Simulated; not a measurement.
# As (R-3m): a series of runs

The runs below take As through relaxation of cell and atoms, with PBEsol.

All numbers are computed with an electronic-structure code; they aren't measurements. Logs are shortened: lines on timing, memory, paths and dates and some standing lists are left out, and cuts for length are marked.

**1. The crystal as given**

Symmetry: R-3m, No. 166, trigonal system. The conventional cell has a = 3.762 Å, b = 3.762 Å, c = 10.542 Å, α = 90.00°, β = 90.00°, γ = 120.00°. Around As (site symmetry 3m) lie 3 As at 2.51 Å.

**2. Relaxation of cell and atoms, PBEsol, target pressure 20 GPa, at which the enthalpy is minimised**

The input, input.yaml:

```yaml
crystal:
  lattice:
    - [1.8807968987, 1.0858785957, 3.5140619945]
    - [-1.8807968987, 1.0858785957, 3.5140619945]
    - [0.0, -2.1717571915, 3.5140619945]
  atoms:
    - { symbol: As, position: [0.226, 0.226, 0.226] }
    - { symbol: As, position: [0.774, 0.774, 0.774] }
kpoints:
  mp_grid: { grid: [9, 9, 9] }
scf:
  occupations: { method: fermi_dirac, width: 0.05 }
hamiltonian:
  xc: pbesol
  pseudopotentials: { kind: all_electron, lapw: { basis_error: 0.001 } }
output:
  forces: true
  stress: true
relax:
  f_tol: 0.01
  max_steps: 60
  cell: { p_target: 20 }
```

Potentials or basis: all-electron LAPW, scalar-relativistic.

Command:

```sh
$ dft run input.yaml --threads 1 --pin off --max-ram 3072MiB --backend cpu --events-out ev --progress --plain --runs-dir out
```

The program printed:

```text
Warning: RAYON_NUM_THREADS=1 ignored (pool sized by the plan → 1); use --threads N
The last accepted step is kept in <dir> (removed where the run ends without a failure and the disk answers)
LAPW: plane waves up to 9.095 Å⁻¹, error target 1.0e-3 eV per atom; small_component_spin mean_spin; As in spheres of 1.216 Å, 23 of its electrons in bands, Dirac shells [] (how accurate: hamiltonian.pseudopotentials.lapw.basis_error, Limitations)
Engine: dft, aarch64-unknown-linux-gnu
Pseudopotentials: kind: all_electron
Pseudopotential: As, LAPW, valence charge 23, lapw/all_electron/scalar/gaussian/As, Koelling and Harmon's equation, gaussian nucleus
Functional definition: PBEsol
  exchange = pbesol_x
  correlation = pbesol_c
Crystal: 2 atoms, lattice volume = 43.061 Å³
Basis set: ecut = 315.15064944099004 eV, 551 PW (Γ), exchange–correlation at level 2
Bands: 28, of which v1, the nominal top of the filled ones, is band 23 counted from 1 (22 counted from 0)
Symmetry: 12 space group operations
Space group: R-3m (ITA 166), of the structure as read, at distance tolerance 3.5e-5 Å
k-points: 85 of 729
Non-local potential: As, projectors of the file, none
Initial density: superposition of atomic densities (chi_scale 0.1, normalization cell)
Initial wavefunctions: plane waves of lowest kinetic energy (no species holds an atomic orbital)
Functional: x = pbesol(κ = 0.804, μ = 0.12345679012345678), c = pbesol(β = 0.046)
iter 1 solved again at ethr=2.56e-4 eV; its pass at ethr=1.00e-1 eV (dr2=1.18e-1 eV) is discarded
SCF iter   1: F=—  HF=-122961.679570 eV  |F-HF|=—  |Δ(HF+E_count)|=         —  Δρ=1.98e-2  dr2=1.19e-1  ethr=2.56e-4  ⟨swp⟩=3.0  Hψ=14931  notcnv=0
preconditioner: auto → Kerker (q_TF=auto, 2.758 Å⁻¹)  [metal: Δε(μ)=0.093 eV  Ē_g=11.278 eV  σ=0.050 eV  W_gap=0.42  n_scr=14 (ndim 8)  ℏωp=17.9 eV  f_vac=0.018  D(μ)=0.18/eV (n_scr^D=0)]
SCF iter   2: F=—  HF=-122961.662888 eV  |F-HF|=—  |Δ(HF+E_count)|=   1.67e-2  Δρ=1.31e-2  dr2=6.17e-2  ethr=2.56e-4  ⟨swp⟩=2.0  Hψ=6552  notcnv=0
SCF iter   3: F=—  HF=-122961.655029 eV  |F-HF|=—  |Δ(HF+E_count)|=   7.86e-3  Δρ=3.45e-3  dr2=6.76e-3  ethr=1.34e-4  ⟨swp⟩=2.0  Hψ=6834  notcnv=0
SCF iter   4: F=—  HF=-122961.651827 eV  |F-HF|=—  |Δ(HF+E_count)|=   3.20e-3  Δρ=1.71e-3  dr2=2.14e-3  ethr=1.47e-5  ⟨swp⟩=2.0  Hψ=6549  notcnv=0
SCF iter   5: F=—  HF=-122961.652005 eV  |F-HF|=—  |Δ(HF+E_count)|=         —  Δρ=7.37e-4  dr2=3.09e-4  ethr=4.66e-6  ⟨swp⟩=2.0  Hψ=6549  notcnv=0
the basis was enlarged: its passes take 110.0 KiB over the memory plan, 1 of 1 planned eigensolver slots
SCF iter   6: F=—  HF=-122961.652058 eV  |F-HF|=—  |Δ(HF+E_count)|=   5.22e-5  Δρ=2.84e-4  dr2=4.14e-5  ethr=6.72e-7  ⟨swp⟩=2.0  Hψ=6553  notcnv=0
SCF iter   7: F=—  HF=-122961.652056 eV  |F-HF|=—  |Δ(HF+E_count)|=   1.26e-6  Δρ=1.01e-4  dr2=4.75e-6  ethr=9.00e-8  ⟨swp⟩=2.4  Hψ=6586  notcnv=0
iter 8 solved again at ethr=1.97e-10 eV; its pass at ethr=1.03e-8 eV (dr2=9.07e-8 eV) is discarded
SCF iter   8: F=—  HF=-122961.652057 eV  |F-HF|=—  |Δ(HF+E_count)|=   5.99e-7  Δρ=1.48e-5  dr2=9.05e-8  ethr=1.97e-10  ⟨swp⟩=2.0  Hψ=11626  notcnv=0
SCF iter   9: F=-122961.652057 eV  HF=-122961.652057 eV  |F-HF|=5.02e-9  |Δ(HF+E_count)|=   1.02e-7  Δρ=5.71e-6  dr2=1.72e-8  ethr=1.97e-10  ⟨swp⟩=2.7  Hψ=6617  notcnv=0
SCF 1 converged in 9 iterations: F = -122961.652057 eV  dr2 = 1.72e-8
relax step   1: F+E_penalty+E_count = -122961.65205693 eV  Δ(F+E_penalty+E_count) = +0.000e0 eV  max|allowed force component| = 3.678e-1 eV/Å  Δτ_max = 0.0000 Å  P = +0.281 GPa  Ω = 43.061 Å³  (9 SCF iters, accepted)
Crystal: 2 atoms, lattice volume = 37.490 Å³
Basis set: ecut = 345.6471756136475 eV, 551 PW (Γ), exchange–correlation at level 2
Initial density: handed on by an earlier stage of this run
Initial wavefunctions: those handed on with the density
iter 1 solved again at ethr=6.61e-6 eV; its pass at ethr=1.00e-1 eV (dr2=3.04e-3 eV) is discarded
SCF iter   1: F=—  HF=-122961.537877 eV  |F-HF|=—  |Δ(HF+E_count)|=         —  Δρ=3.77e-3  dr2=2.98e-3  ethr=6.61e-6  ⟨swp⟩=4.2  Hψ=14460  notcnv=0
preconditioner: auto → Kerker (q_TF=auto, 2.823 Å⁻¹)  [metal: Δε(μ)=0.102 eV  Ē_g=11.948 eV  σ=0.050 eV  W_gap=0.45  n_scr=14 (ndim 8)  ℏωp=19.2 eV  f_vac=0.018  D(μ)=0.31/eV (n_scr^D=0)]
SCF iter   2: F=—  HF=-122961.537640 eV  |F-HF|=—  |Δ(HF+E_count)|=   2.36e-4  Δρ=2.41e-3  dr2=1.49e-3  ethr=6.48e-6  ⟨swp⟩=2.0  Hψ=6552  notcnv=0
SCF iter   3: F=—  HF=-122961.537642 eV  |F-HF|=—  |Δ(HF+E_count)|=   1.43e-6  Δρ=6.37e-4  dr2=1.70e-4  ethr=3.23e-6  ⟨swp⟩=2.0  Hψ=6551  notcnv=0
iter 4 solved again at ethr=3.33e-8 eV; its pass at ethr=3.69e-7 eV (dr2=1.53e-5 eV) is discarded
SCF iter   4: F=—  HF=-122961.537648 eV  |F-HF|=—  |Δ(HF+E_count)|=   6.42e-6  Δρ=1.65e-4  dr2=1.53e-5  ethr=3.33e-8  ⟨swp⟩=2.0  Hψ=11403  notcnv=0
SCF iter   5: F=—  HF=-122961.537641 eV  |F-HF|=—  |Δ(HF+E_count)|=   6.95e-6  Δρ=9.96e-5  dr2=4.88e-6  ethr=3.32e-8  ⟨swp⟩=2.0  Hψ=6552  notcnv=0
[... 52 lines left out ...]
SCF iter   6: F=-122961.255596 eV  HF=-122961.255596 eV  |F-HF|=4.70e-8  |Δ(HF+E_count)|=   3.00e-8  Δρ=7.98e-6  dr2=2.67e-8  ethr=2.53e-10  ⟨swp⟩=2.0  Hψ=6561  notcnv=0
SCF 6 converged in 6 iterations: F = -122961.255596 eV  dr2 = 2.67e-8
relax step   6: F+E_penalty+E_count = -122961.25559590 eV  Δ(F+E_penalty+E_count) = -3.250e-3 eV  max|allowed force component| = 1.084e-1 eV/Å  Δτ_max = 0.0192 Å  P = +19.707 GPa  Ω = 33.664 Å³  (6 SCF iters, rejected (line search))
Crystal: 2 atoms, lattice volume = 33.727 Å³
Basis set: ecut = 370.9026169200184 eV, 551 PW (Γ), exchange–correlation at level 2
iter 1 solved again at ethr=1.16e-6 eV; its pass at ethr=1.00e-1 eV (dr2=5.35e-4 eV) is discarded
SCF iter   1: F=—  HF=-122961.265338 eV  |F-HF|=—  |Δ(HF+E_count)|=         —  Δρ=1.55e-3  dr2=5.11e-4  ethr=1.16e-6  ⟨swp⟩=3.9  Hψ=13728  notcnv=0
preconditioner: auto → none  [insulator: Δε(μ)=0.173 eV  Ē_g=12.578 eV  σ=0.050 eV  W_gap=0.69  n_scr=14 (ndim 8)  ℏωp=20.2 eV  f_vac=0.015  D(μ)=0.31/eV (n_scr^D=0)  ε∞_Penn≈3.6]
SCF iter   2: F=—  HF=-122961.265244 eV  |F-HF|=—  |Δ(HF+E_count)|=   9.43e-5  Δρ=7.13e-4  dr2=9.22e-5  ethr=1.11e-6  ⟨swp⟩=2.0  Hψ=6558  notcnv=0
iter 3 solved again at ethr=3.82e-9 eV; its pass at ethr=2.01e-7 eV (dr2=1.76e-6 eV) is discarded
SCF iter   3: F=—  HF=-122961.265231 eV  |F-HF|=—  |Δ(HF+E_count)|=   1.21e-5  Δρ=6.56e-5  dr2=1.75e-6  ethr=3.82e-9  ⟨swp⟩=2.0  Hψ=11416  notcnv=0
SCF iter   4: F=-122961.265230 eV  HF=-122961.265230 eV  |F-HF|=5.86e-8  |Δ(HF+E_count)|=   1.25e-6  Δρ=1.29e-5  dr2=3.94e-8  ethr=3.80e-9  ⟨swp⟩=2.7  Hψ=6637  notcnv=0
SCF 7 converged in 4 iterations: F = -122961.265230 eV  dr2 = 3.94e-8
relax step   7: F+E_penalty+E_count = -122961.26523013 eV  Δ(F+E_penalty+E_count) = -1.288e-2 eV  max|allowed force component| = 2.617e-3 eV/Å  Δτ_max = 0.0021 Å  P = +20.033 GPa  Ω = 33.727 Å³  (4 SCF iters, accepted)
Crystal: 2 atoms, lattice volume = 33.739 Å³
Basis set: ecut = 370.81306598508394 eV, 551 PW (Γ), exchange–correlation at level 2
iter 1 solved again at ethr=1.75e-8 eV; its pass at ethr=1.00e-1 eV (dr2=8.07e-6 eV) is discarded
SCF iter   1: F=—  HF=-122961.266805 eV  |F-HF|=—  |Δ(HF+E_count)|=         —  Δρ=1.13e-4  dr2=4.19e-6  ethr=1.75e-8  ⟨swp⟩=4.9  Hψ=14734  notcnv=0
preconditioner: auto → none  [insulator: Δε(μ)=0.147 eV  Ē_g=12.574 eV  σ=0.050 eV  W_gap=0.62  n_scr=14 (ndim 8)  ℏωp=20.2 eV  f_vac=0.015  D(μ)=0.33/eV (n_scr^D=0)  ε∞_Penn≈3.6]
SCF iter   2: F=—  HF=-122961.266804 eV  |F-HF|=—  |Δ(HF+E_count)|=   9.68e-7  Δρ=4.94e-5  dr2=4.60e-7  ethr=9.12e-9  ⟨swp⟩=2.0  Hψ=6562  notcnv=0
iter 3 solved again at ethr=6.04e-11 eV; its pass at ethr=1.00e-9 eV (dr2=2.78e-8 eV) is discarded
SCF iter   3: F=-122961.266804 eV  HF=-122961.266804 eV  |F-HF|=8.44e-10  |Δ(HF+E_count)|=   1.57e-8  Δρ=1.13e-5  dr2=2.77e-8  ethr=6.04e-11  ⟨swp⟩=2.0  Hψ=11418  notcnv=0
SCF 8 converged in 3 iterations: F = -122961.266804 eV  dr2 = 2.77e-8
relax step   8: F+E_penalty+E_count = -122961.26680378 eV  Δ(F+E_penalty+E_count) = -1.574e-3 eV  max|allowed force component| = 7.344e-4 eV/Å  Δτ_max = 0.0006 Å  P = +20.010 GPa  Ω = 33.739 Å³  (3 SCF iters, accepted)
Basis set: ecut = 370.81306598508394 eV, 537 PW (Γ), exchange–correlation at level 2
iter 1 solved again at ethr=6.12e-11 eV; its pass at ethr=1.00e-1 eV (dr2=2.82e-8 eV) is discarded
SCF iter   1: F=—  HF=-122961.267056 eV  |F-HF|=—  |Δ(HF+E_count)|=         —  Δρ=1.62e-5  dr2=2.94e-8  ethr=6.12e-11  ⟨swp⟩=5.3  Hψ=16438  notcnv=0
preconditioner: auto → none  [insulator: Δε(μ)=0.146 eV  Ē_g=12.574 eV  σ=0.050 eV  W_gap=0.62  n_scr=14 (ndim 8)  ℏωp=20.2 eV  f_vac=0.015  D(μ)=0.33/eV (n_scr^D=0)  ε∞_Penn≈3.6]
SCF iter   2: F=-122961.267056 eV  HF=-122961.267056 eV  |F-HF|=4.45e-8  |Δ(HF+E_count)|=   1.32e-7  Δρ=8.08e-6  dr2=5.62e-9  ethr=6.12e-11  ⟨swp⟩=2.0  Hψ=6563  notcnv=0
SCF 9 converged in 2 iterations: F = -122961.267056 eV  dr2 = 5.62e-9
relax step   9: F+E_penalty+E_count = -122961.26705627 eV  Δ(F+E_penalty+E_count) = -2.525e-4 eV  max|allowed force component| = 6.774e-4 eV/Å  Δτ_max = 0.0000 Å  P = +20.008 GPa  Ω = 33.739 Å³  stress off target by 2.53e-2 GPa  SCF on the basis re-selected at this cell (its energy is not comparable with the rows above)  (2 SCF iters)
basis re-selected at this cell: Δ(F+E_penalty+E_count) = -2.525e-4 eV, ΔP = -0.002 GPa vs the last step (what re-selecting the basis moved, after the strain that the cell walked since its last selection, with what the two solves' SCF thresholds leave and, on support functions, any second-order correction that the steps lacked; it is no measure of the basis error at this ecutwfc). This SCF's stress stands 2.53e-2 GPa from its target on what of the cell is left free (relax.cell.stress_tol is 5.00e-2 GPa) and its largest allowed force component is 6.77e-4 eV/Å (relax.f_tol is 1.00e-2 eV/Å): within both
SCF converged after 2 iterations
Free energy (F): -122961.267056 eV
Harris-Foulkes:  -122961.267056 eV  (|F-HF|=4.45e-8)
Internal energy: -122961.264167 eV  (E = F + TS)
E sigma→0 (E₀):  -122961.265611 eV
Entropy (-TS):   -0.002890 eV (-1.445 meV/atom)
Fermi energy:    15.513440 eV
--- Per-component energies (eV) ---
  E_band       = -2372.263191
  E_kinetic    = 125704.825572
  E_xc         = -4479.731623
  E_electrostatic = -244186.358116  (all electrons and nuclei)
  E_smearing   = -0.002890  (= −TS)
  E_closure    = 0.000000  (closes the sum)
  E_atoms      = -122951.449291  (free atoms, spherical and without spin; not in F)
  Σ components = -122961.267056   (vs F -122961.267056, Δ=0.00e0)
  Basis errors (estimates in eV, not in F): energy 6.0e-4 per atom: plane waves 5.9e-4 (3.4e-4 summed), levels above the bands 1.7e-53, relativity 7.5e-9, radial functions 1.0e-5, core shells 1.0e-10; eigenvalues (radial functions only) 5.1e-7; not estimated: angular momenta, meshes, grids; target (lapw.basis_error) 1.0e-3; muffin-tin radii As 1.121 Å
--- Forces (eV/Å), atoms counted from 1 ---
  atom   1  As     0.00000000     0.00000000    -0.00067744
  atom   2  As    -0.00000000    -0.00000000     0.00067744
  max |Σ_I F_I| component: 0.00e0 eV/Å
--- Stress (GPa, compression-positive) ---
       20.024259       0.000000       0.000000
        0.000000      20.024259       0.000000
        0.000000       0.000000      19.974691
  P = ⅓ Tr σ = 20.0077 GPa (200.077 kbar)
--- Relaxed structure (8 steps of the walk, 7 accepted, 1 SCFs on fresh bases) ---
  F+E_penalty+E_count = -122961.26705627 eV   max|allowed force component| = 6.774e-4 eV/Å   (the final SCF, on the basis selected at the relaxed cell)
  cell:  # Å, volume = 33.7387 Å³
    - [1.802014016166059, 1.0403932773027278, 2.999312078872462]
    - [-1.802014016166059, 1.0403932773027278, 2.999312078872462]
    - [7.058199321243346e-33, -2.0807865546481317, 2.999312078857659]
  atoms:
    - { symbol: As, position: [0.24012887169464356, 0.24012887169464356, 0.24012887169464353] }
    - { symbol: As, position: [0.759871128305357, 0.759871128305357, 0.7598711283053567] }
```

Run time: 2.2 min. Hardware: 1 thread of Arm Neoverse V2, shared host; peak memory 0.42 GiB.

Results:

- Free energy: -122961.2671 eV
- Relaxed volume: 16.87 Å³/atom
- Relaxed cell: a = 3.650 Å, b = 3.650 Å, c = 3.650 Å, α = 59.16°, β = 59.16°, γ = 59.16°
- Space group after relaxing (to 0.05 Å): R-3m (No. 166)
- Energy change on relaxing (the enthalpy is what falls): +192.5 meV/atom
- Ionic steps: 8
- Pressure after relaxing: 20.0 GPa

The path:
| step | energy change (eV) | largest force (eV/Å) | volume (Å³) |
| --- | --- | --- | --- |
| 1 | 0.0000 | 0.3678 | 43.06 |
| 2 | 0.1144 | 0.2962 | 37.49 |
| 3 | 0.3618 | 0.2598 | 34.18 |
| 4 | 0.3482 | 0.0621 | 34.07 |
| 5 | 0.3997 | 0.0302 | 33.63 |
| 6 | 0.3868 | 0.0026 | 33.73 |
| 7 | 0.3853 | 0.0007 | 33.74 |
| 8 | 0.3850 | 0.0007 | 33.74 |

Final structure:
```xyz
2
Lattice="1.8020 1.0404 2.9993 -1.8020 1.0404 2.9993 0.0000 -2.0808 2.9993" Properties=species:S:1:pos:R:3 pbc="T T T"
As    0.0000    0.0000    2.1607
As    0.0000    0.0000    6.8373
```

Caveat: the volume moved by over 15 %.

**3. Relaxation of cell and atoms, PBEsol, target pressure 30 GPa, at which the enthalpy is minimised**

Edit input.yaml of step 2 so:

```diff
@@ -21,2 +21,2 @@
   max_steps: 60
-  cell: { p_target: 20 }
+  cell: { p_target: 30 }
```

Potentials or basis: all-electron LAPW, scalar-relativistic.

Command:

```sh
$ dft run input.yaml --threads 1 --pin off --max-ram 3072MiB --backend cpu --events-out ev --progress --plain --runs-dir out
```

It took 3.2 min on 1 thread of Arm Neoverse V2, shared host; peak memory 0.42 GiB.

Results (log left out):

```
Free energy                                            : -122960.9193 eV
Relaxed volume                                         : 15.74 Å³/atom
Relaxed cell                                           : a = 3.551 Å, b = 3.551 Å, c = 3.551 Å, α = 59.74°, β = 59.74°, γ = 59.74°
Space group after relaxing (to 0.05 Å)                 : R-3m (No. 166)
Energy change on relaxing (the enthalpy is what falls) : +366.4 meV/atom
Ionic steps                                            : 12
Pressure after relaxing                                : 30.0 GPa
```

Step by step:
| step | energy change (eV) | largest force (eV/Å) | volume (Å³) |
| --- | --- | --- | --- |
| 1 | 0.0000 | 0.3678 | 43.06 |
| 2 | 0.1369 | 0.5041 | 37.28 |
| 3 | 0.4932 | 0.5325 | 33.32 |
| 4 | 0.5508 | 0.2798 | 32.61 |
| 5 | 0.7381 | 0.0018 | 31.49 |
| 6 | 0.7534 | 0.0092 | 31.39 |
| 7 | 0.7456 | 0.0442 | 31.43 |
| 8 | 0.7340 | 0.0368 | 31.49 |
| 9 | 0.7313 | 0.0194 | 31.50 |
| 10 | 0.7301 | 0.0074 | 31.50 |
| 11 | 0.7331 | 0.0009 | 31.49 |
| 12 | 0.7328 | 0.0010 | 31.49 |

Final structure:
```cif
data_structure
_symmetry_space_group_name_H-M 'P 1'
_symmetry_Int_Tables_number 1
_cell_length_a 3.5514
_cell_length_b 3.5514
_cell_length_c 3.5514
_cell_angle_alpha 59.743
_cell_angle_beta 59.743
_cell_angle_gamma 59.743
_cell_volume 31.49
loop_
_atom_site_label
_atom_site_type_symbol
_atom_site_fract_x
_atom_site_fract_y
_atom_site_fract_z
_atom_site_occupancy
As1 As 0.24617 0.24617 0.24617 1
As2 As 0.75383 0.75383 0.75383 1
```

Caveat: the volume moved by over 15 %.
